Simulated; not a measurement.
# MgCdTe₂ (P-4m2) under strain

MgCdTe₂ (P-4m2) from a database of computed structures, relaxed with r2SCAN. Space group P-4m2 (No. 115), tetragonal; conventional cell a = 4.613 Å, c = 6.486 Å, 34.50 Å³ an atom. Mg has 4 Te at 2.80 Å; Cd has 4 Te at 2.84 Å; Te has 2 Mg at 2.80 Å and 2 Cd at 2.84 Å.

The axes x, y and z are those of this cell:
```
CELL_PARAMETERS angstrom
4.61297 0.00000 0.00000
0.00000 4.61297 0.00000
0.00000 0.00000 6.48564
ATOMIC_POSITIONS crystal
Mg 0.50000 0.50000 0.50000
Cd 0.00000 0.00000 0.00000
Te 0.00000 0.50000 0.25570
Te 0.50000 0.00000 0.74430
```

Unstrained: PBE gives a direct gap of 1.460 eV at Γ. The r2SCAN gap is direct at Γ: 2.002 eV. The HSE06 gap is direct at Γ: 2.312 eV. Meshes: PBE 6×6×4, r2SCAN 6×6×4, HSE06 4×4×4. Strains are changes of length per length. After each strain the atoms were relaxed again with r2SCAN within the symmetry that the strain leaves, so tilts or polar shifts that break it weren't tested; points keep the names that they have in the unstrained zone. (Simulation; spin polarisation is off.)

Changes of the least gap in eV (an overlap counts as a negative gap):

| strain | volume change (%) | space group | PBE | r2SCAN | HSE06 | energy rise, r2SCAN (meV/atom) |
| --- | --- | --- | --- | --- | --- | --- |
| biaxial -3.46 % in x and y, z held | -6.8 | P-4m2 | +0.212 | +0.228 | +0.238 | 23.3 |
| uniaxial -2.93 % along y | -2.9 | Pmm2 | -0.012 | -0.013 | -0.007 | 5.8 |
| isotropic -0.56 % on every length | -1.7 | P-4m2 | +0.058 | +0.060 | +0.065 | 1.2 |
| isotropic -4.31 % on every length | -12.4 | P-4m2 | +0.455 | +0.467 | +0.499 | 80.8 |

Biaxial -3.46 % in x and y, z held. HSE06: the gap goes from 2.312 to 2.550 eV (+0.238 eV); with r2SCAN the top three valence levels at Γ, grouped 2+1 from the top over 41 meV, become 2+1 over 179 meV. Stress change with r2SCAN, compression positive: xx +3.37, yy +3.37, zz +2.79 GPa.

Uniaxial -2.93 % along y, other directions held. HSE06: the gap goes from 2.312 to 2.305 eV (-0.007 eV); with r2SCAN the top three valence levels at Γ, grouped 2+1 from the top over 41 meV, become 1+1+1 over 193 meV. Stress change with r2SCAN, compression positive: xx +0.73, yy +1.89, zz +1.04 GPa.

Isotropic -0.56 % on every length. HSE06: the gap goes from 2.312 to 2.377 eV (+0.065 eV); with r2SCAN the top three valence levels at Γ, grouped 2+1 from the top over 41 meV, become 2+1 over 46 meV. Stress change with r2SCAN, compression positive: xx +0.68, yy +0.68, zz +0.67 GPa. For HSE06, dE_g/d ln V = -3.8 eV over this step.

Isotropic -4.31 % on every length. HSE06: the gap goes from 2.312 to 2.811 eV (+0.499 eV); with r2SCAN the top three valence levels at Γ, grouped 2+1 from the top over 41 meV, become 2+1 over 98 meV. Stress change with r2SCAN, compression positive: xx +6.86, yy +6.86, zz +6.74 GPa. For HSE06, dE_g/d ln V = -3.8 eV over this step.

Spin-orbit coupling is left out, which matters wherever the heavy atoms make up the band edges.

The meshes of the hybrids are coarse, so their gaps aren't converged to the digits shown.

The splittings at Γ are without spin-orbit coupling, which regroups them where it is of like size or larger.

Wall time of the runs with 4 atoms in the input: PBE single point (5 runs), 4.4 to 7 s each; r2SCAN single point (5 runs), 11 to 19 s each; HSE06 single point (5 runs), 79 s to 1.9 min each. They ran on 4 threads of Arm Neoverse V1. Launch command: `dft run input.yaml --threads 4 --pin off --max-ram 4608MiB --backend cpu --events-out ev --progress --plain --runs-dir out`. Each time covers all that its run computed. The hosts were shared, so the times are rough. The program was a development build.
